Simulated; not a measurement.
YbAl3 under changes of volume

One of the cells (19.767 Å³/atom); the others are scaled copies at fixed shape and fractional positions:

```
CELL_PARAMETERS angstrom
4.29210 0.00000 0.00000
0.00000 4.29210 0.00000
0.00000 0.00000 4.29210
ATOMIC_POSITIONS crystal
Yb 0.00000 0.00000 0.00000
Al 0.50000 0.00000 0.50000
Al 0.50000 0.50000 0.00000
Al 0.00000 0.50000 0.50000
```

The cell comes from a database or a generator and needn't be the stable form of this composition.

- Program: an electronic-structure code
- Functional: PBEsol
- Potentials or basis: built-in PAW
- Cutoff: 420 eV (not typed: the program's choice for these potentials)
- k mesh: 6 × 6 × 6
- Occupations: fermi-dirac, width 0.05 eV
- Spin: collinear spin, ferromagnetic start
- Starting moments: [1.0, 0.0, 0.0, 0.0] μB

```tsv
volume (Å³/atom)	energy over the lowest point (meV/atom)	pressure (GPa)
18.581	0.00	-1.2
18.977	4.75	-2.6
19.372	12.81	-3.9
19.767	23.81	-5.0
20.163	37.43	-6.0
20.558	53.36	-6.9
20.953	?	?
```

What does the run at 20.953 Å³/atom give?

Energy over the lowest point 71.34 meV/atom; pressure -7.7 GPa.

Worked out: A Birch-Murnaghan fit of order 3 (a polynomial in V^(-2/3)) to the other rows has its minimum at 18.28 Å³/atom, just outside them, with B0 = V·E''(V) = 76 GPa and B' = 4.5. It gives 71.33 meV/atom at 20.953 Å³/atom, against the run's 71.34, and -dE/dV = -7.7 GPa, against -7.7.

Energies are extrapolated to zero smearing.

Caveats: without U or exact exchange the f levels are misplaced, which can close gaps and shift moments and volumes; the PAW data sets come from PBE, with cores solved anew for the run's functional, which leaves a small shift of forces and pressure; the starting moments weren't kept.

Time and hardware: 7 timed runs behind this (PBEsol single point; inputs of 4 atoms) took 2.7 to 3.7 s of wall time each (median 3.3 s), on 2 threads of Arm Neoverse V2. Launch command: `dft run input.yaml --threads 2 --pin off --max-ram 5632MiB --backend cpu --events-out ev --progress --plain --runs-dir out`. The hosts were shared, and the program was a development build.
